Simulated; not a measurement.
**PbO (Litharge): the effect of functional**

PbO (Litharge):

```xyz
4
Lattice="4.0683 0.0000 0.0000 0.0000 4.0683 0.0000 0.0000 0.0000 5.1083" Properties=species:S:1:pos:R:3 pbc="T T T"
Pb    2.0341    0.0000    3.8823
Pb    0.0000    2.0341    1.2260
O     2.0341    2.0341    0.0000
O     0.0000    0.0000    0.0000
```

The cell isn't the ideal one: volume scaled by 1.06.

Alike in all runs:

- Program: an electronic-structure code
- Task: single point
- Potentials or basis: all-electron LAPW, scalar-relativistic
- Basis error allowed: 0.002 eV/atom
- k mesh: 7 × 7 × 6
- Occupations: fermi-dirac, width 0.05 eV
- Spin: no spin polarisation

**Question.** One run gave: gap on the mesh 1.79 eV; pressure -4.7 GPa; largest force 1.10 eV/Å. Which functional did it use?
A. PBEsol
B. r2SCAN
C. LDA

**Answer.** B.

| functional | cutoff | gap on the mesh (eV) | pressure (GPa) | largest force (eV/Å) |
| --- | --- | --- | --- | --- |
| LDA | 281 eV (chosen from the basis error) | 1.45 | -7.4 | 1.26 |
| PBEsol | 281 eV (chosen from the basis error) | 1.44 | -5.0 | 1.01 |
| r2SCAN | 282 eV (chosen from the basis error) | 1.79 | -4.7 | 1.10 |

Caveats: spin-orbit coupling is left out, which as a rule narrows the gap of such compounds by several tenths of an eV; an odd mesh through Γ misses points on the zone boundary, where band edges often lie; forces of over 1 eV/Å show positions far from the minimum, so gaps and moduli don't describe the material at rest.

Wall-clock times with 4 atoms in the input: LDA single point, 31 s on 2 threads of Arm Neoverse V2; PBEsol single point, 34 s on 2 threads of Arm Neoverse V1; r2SCAN single point, 37 s on 2 threads of Arm Neoverse V2. The times give a sense of scale, and aren't a controlled comparison. The hosts were shared, and the program was a development build.
